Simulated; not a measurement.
The system is EuGe3Pt.

```
Pt Eu Ge
1.0
    -2.23165    2.23165    5.03125
     2.23165   -2.23165    5.03125
     2.23165    2.23165   -5.03125
Pt Eu Ge
1 1 3
Direct
  0.64751 0.64751 0.00000
  0.00000 0.00000 0.00000
  0.25688 0.75688 0.50000
  0.75688 0.25688 0.50000
  0.40450 0.40450 0.00000
```

Base run:

```yaml
Program: an electronic-structure code
Functional: PBE
Potentials_or_basis: built-in PAW
Cutoff: "420 eV (not typed: the program's choice for these potentials)"
k_mesh: 8 × 8 × 8
Occupations: fermi-dirac, width 0.05 eV
Spin: collinear spin, ferromagnetic start
Starting_moments: "[0.0, 7.0, 0.0, 0.0, 0.0] μB"
```

Its results: band gap on the k mesh none (metal or under the smearing width); pressure 2.5 GPa; largest force 0.164 eV/Å.

The run is repeated on the same cell with these changes: spin from collinear spin, ferromagnetic start to no spin polarisation. What comes out?

Band gap on the k mesh none (metal or under the smearing width); pressure 0.3 GPa; largest force 0.282 eV/Å.

Caveats: without U or exact exchange the f levels are misplaced, which can close gaps and shift moments and volumes.

Run times: of two timed runs behind this (PBE single point; inputs of 5 atoms), the shorter took 29 s of wall time and the longer 58 s, on 2 threads of Arm Neoverse V1. The hosts were shared with other jobs. The program was a development build.
